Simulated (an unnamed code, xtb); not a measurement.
# Loss of CH4: C3H4N2 → C2N2 + CH4

Species: C3H4N2 (pyrazole) `c1cn[nH]c1`, singlet; C2N2 (bisisocyanide) `[C-]#[N+][N+]#[C-]`, singlet; CH4 (methane) `C`, singlet. 

Shapes, held fixed at every level: PBE0-D4/def2-TZVP. Programs: unnamed code, xtb 6.7.1. The zero-point and thermal change to 298 K, harmonic and unscaled (PBE0-D4/def2-TZVP), is -20.4 kJ/mol.

**The experiment to reproduce.** Tabulated heats of formation (Active Thermochemical Tables, CRC Handbook of Chemistry and Physics): C3H4N2 +179.4 (CRC); C2N2 +613.0 (ATcT); CH4 -74.5 (ATcT) kJ/mol, which give ΔH(298 K) = +359.1 kJ/mol.

```
                level                    kind  ΔH (kJ/mol)  computed − measured core time (all species)
             GFN2-xTB          semi-empirical       +414.1                +55.1                       –
        HF/def2-TZVPP            Hartree–Fock       +276.2                -82.9                       –
    PBE-D4/def2-TZVPP                     GGA       +392.3                +33.2                   9.6 s
 r2SCAN-D4/def2-TZVPP                meta-GGA       +389.9                +30.8                    17 s
  BHLYP-D4/def2-TZVPP           global hybrid       +359.2                 +0.1                    10 s
r2SCAN0-D4/def2-TZVPP           global hybrid       +401.3                +42.2                    16 s
   wB97M-V/def2-TZVPP  range-separated hybrid       +361.5                 +2.4                    36 s
       MP2/def2-TZVPP     perturbation theory       +390.1                +31.0                       –
 CCSD(T)/CBS estimate   coupled cluster or CI       +363.3                 +4.2                 4.9 min
```

Nearest: BHLYP-D4/def2-TZVPP (+0.1); farthest: HF/def2-TZVPP (-82.9). 3 of 9 levels lie within 10 kJ/mol. The CBS estimate extrapolates MP2 from def2-TZVPP and def2-QZVPP and adds CCSD(T) − MP2 in the triple-zeta set, cores frozen. Core time is wall time times threads, on shared x86 and Arm servers, and rough.

Timing (wall time): PBE0-D4/def2-TZVP vibrational analysis in the unnamed code (3 runs, 4 to 9 atoms), 1.7 to 79 s each on 2 to 4 threads. Some hosts were shared, and the unnamed code was a development build.
